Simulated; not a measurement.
The system is MnPd.

```
Pd Mn
1.0
     2.87700    0.00000    0.00000
     0.00000    2.87700    0.00000
     0.00000    0.00000    3.58500
Pd Mn
1 1
Direct
  0.50000 0.50000 0.50000
  0.00000 0.00000 0.00000
```

```yaml
Program: an electronic-structure code
Task: relaxation of cell and atoms
Functional: RPBE
Dispersion: D4
Potentials_or_basis: built-in PAW
Cutoff: "420 eV (not typed: the program's choice for these potentials)"
k_mesh: 9 × 9 × 8
Occupations: fermi-dirac, width 0.05 eV
Spin: collinear spin, ferromagnetic start
Starting_moments: "[0.0, 4.0] μB"
```

At the start: volume 14.84 Å³/atom.

Problem. Where does the relaxation end?

Solution. It ends after 6 steps and the volume is 14.91 Å³/atom (+0.5 %); space group P4/mmm (No. 123, to 0.05 Å); moment 4.46 μB per cell.

The path:
| step | energy change (eV) | largest force (eV/Å) | volume (Å³) |
| --- | --- | --- | --- |
| 1 | 0.0000 | 0.0000 | 29.67 |
| 2 | -0.0222 | 0.0000 | 29.84 |
| 3 | -0.0287 | 0.0000 | 29.74 |
| 4 | -0.0287 | 0.0000 | 29.87 |
| 5 | -0.0288 | 0.0000 | 29.82 |
| 6 | -0.0288 | 0.0000 | 29.82 |

Final structure:
```cif
data_structure
_symmetry_space_group_name_H-M 'P 1'
_symmetry_Int_Tables_number 1
_cell_length_a 2.9763
_cell_length_b 2.9763
_cell_length_c 3.3661
_cell_angle_alpha 90.000
_cell_angle_beta 90.000
_cell_angle_gamma 90.000
_cell_volume 29.82
loop_
_atom_site_label
_atom_site_type_symbol
_atom_site_fract_x
_atom_site_fract_y
_atom_site_fract_z
_atom_site_occupancy
Pd1 Pd 0.50000 0.50000 0.50000 1
Mn1 Mn 0.00000 0.00000 0.00000 1
```

Caveat: the plane-wave basis is chosen anew once the cell has moved, so the energies of steps on either side of that aren't comparable; the PAW data sets come from PBE, with cores solved anew for the run's functional, which leaves a small shift of forces and pressure.

Cost: the RPBE+D4 cell relaxation behind this (2 atoms in its input) took 6.9 s on 2 threads of AMD EPYC 9R45 (Zen 5), with a peak memory of 0.45 GiB. Command: `dft run input.yaml --threads 2 --pin off --max-ram 5632MiB --backend cpu --events-out ev --progress --plain --runs-dir out`. The host was shared, and the program was a development build.
